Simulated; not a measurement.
Ti2CN:

```
CELL_PARAMETERS angstrom
1.51362 0.87389 4.95553
-1.51362 0.87389 4.95553
0.00000 -1.74778 4.95553
ATOMIC_POSITIONS crystal
Ti 0.25077 0.25077 0.25077
Ti 0.74923 0.74923 0.74923
N 0.50000 0.50000 0.50000
C 0.00000 0.00000 0.00000
```

The cell comes from a database or a generator and needn't be the stable form of this composition.

Base run:

- Program: an electronic-structure code
- Functional: PBEsol
- Potentials or basis: built-in PAW
- Cutoff: 420 eV
- Density cutoff: 1680 eV
- k mesh: 10 × 10 × 10
- Occupations: fermi-dirac, width 0.05 eV
- Spin: no spin polarisation
- Hubbard terms: Ti d U = 6 eV

Its results: band gap on the k mesh none (metal or under the smearing width); pressure 2.3 GPa; largest force 0.072 eV/Å.

Q: The run is repeated on the same cell with these changes: hubbard terms from Ti d U = 6 eV to Ti d U = 1 eV. What comes out?

A: Band gap on the k mesh none (metal or under the smearing width); pressure -5.4 GPa; largest force 0.074 eV/Å.

Caveats: U without spin polarisation on a metal has little footing; the PAW data sets come from PBE, with cores solved anew for the run's functional, which leaves a small shift of forces and pressure; the density of states is complete only up to the lowest level of the last band computed.

Not every run made on this cell is shown here.

Cost: two timed runs behind this (inputs of 4 atoms) took 11 s of wall time each, on 2 threads of Arm Neoverse V2. Launch command: `dft run input.yaml --threads 2 --pin off --max-ram 5632MiB --backend cpu --events-out ev --progress --plain --runs-dir out`. The hosts were shared, so the times are rough. The program was a development build.
